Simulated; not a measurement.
## Stress against strain in InSb

```yaml
crystal:
  lattice:
    - [0.00000, 3.23910, 3.23910]
    - [3.23910, 0.00000, 3.23910]
    - [3.23910, 3.23910, 0.00000]
  atoms:
    - { symbol: In, position: [0.00000, 0.00000, 0.00000] }
    - { symbol: Sb, position: [0.75000, 0.75000, 0.75000] }
```

Atom numbers follow the list: In1, Sb2.

Conventional cell: a = 6.478 Å, b = 6.478 Å, c = 6.478 Å, α = 90.00°, β = 90.00°, γ = 90.00°. In (atom 1) has 4 Sb at 2.81 Å as nearest neighbours. Around Sb (atom 2) lie 4 In at 2.81 Å.

The cell is COD entry 9008853, as deposited and not checked against the literature; nothing was relaxed.

No spin–orbit coupling, which matters for the heavy atoms here.

Level of theory: DFT, LDA, all-electron LAPW, scalar-relativistic.

The runs use a Γ-centred 10×10×10 k mesh, Fermi–Dirac smearing of 0.03 eV, basis error target 0.25 meV/atom, no spin polarisation.

The strain is applied along the Cartesian axes of the cell as listed (γ is the engineering shear, twice εxy = εyz = εzx). Fractional coordinates are held (clamped ions).

σ is the change of stress from the unstrained cell, whose pressure is -0.58 GPa (positive in compression); in σ tension is positive, so slopes are stress–strain coefficients at that pressure. In a metal the k mesh adds noise.

Only quantities that a quadratic follows smoothly over the whole series are listed; rougher ones are left out.

| γ | σxy (GPa) |
| --- | --- |
| -0.0300 | -1.54 |
| -0.0200 | -1.00 |
| -0.0100 | -0.48 |
| 0.0000 | 0.00 |
| 0.0200 | 0.90 |
| 0.0300 | 1.31 |

Task: Fit the series and read off the stiffness at zero strain.

Result: Least-squares fits y = p0 + p1 x + p2 x² to the rows give σxy (GPa): p1 = 47.5, p2 = -130. So C44 (clamped ions) = 47 GPa.

Task: One run, at γ = 0.0100, is withheld. Predict its row.

Result: The fits give 0.47; the run gave 0.46.

Cost: 7 timed runs behind this (inputs of 2 atoms) needed 80 to 90 s of wall time each (median 82 s), on one thread of Arm Neoverse V1 or Arm Neoverse V2. Launch command: `dft run input.yaml --threads 1 --pin off --max-ram 3072MiB --backend cpu --events-out ev --progress --plain --runs-dir out`. The hosts were shared with other jobs. The program was a development build.
